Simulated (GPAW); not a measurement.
## BaO: single point with LDA

BaO:

```xyz
2
Lattice="0.0000 2.7500 2.7500 2.7500 0.0000 2.7500 2.7500 2.7500 0.0000" Properties=species:S:1:pos:R:3 pbc="T T T"
Ba    0.0000    0.0000    0.0000
O     2.7500    2.7500    2.7500
```

```
Program             : GPAW 26.7.0
Task                : single point
Functional          : LDA
Potentials or basis : the program's PAW data sets (release 1.2.1) made for this functional
Cutoff              : 600 eV
Basis               : pw
k mesh              : 7 × 7 × 7
Occupations         : fermi-dirac, width 0.05 eV
Spin                : no spin polarisation
```

| Property | Result |
| --- | --- |
| Pressure | -3.9 GPa |
| Band gap on the k mesh | 1.93 eV, indirect (least direct gap 2.11 eV) |

Levels at points of the mesh, in eV from the valence-band top:
| k point | band 4 | band 5 | band 6 | band 7 | band 8 | band 9 | band 10 | band 11 | band 12 |
| --- | --- | --- | --- | --- | --- | --- | --- | --- | --- |
| (0.00, 0.00, 0.00) | -10.18 | -10.18 | -0.39 | -0.39 | -0.39 | 3.48 | 4.68 | 4.68 | 4.68 |

Run time: 9.7 s on 1 thread of Arm Neoverse V2, with other jobs on the host, peak memory 0.14 GiB.

Caveat: the cutoff is short for stress and forces, so pressures can be off by a GPa or more; spin-orbit coupling is left out, which moves the levels of the heavy elements; an odd mesh through Γ misses points on the zone boundary, where band edges often lie. A hybrid or GW would open this gap; LDA tends to underestimate it.
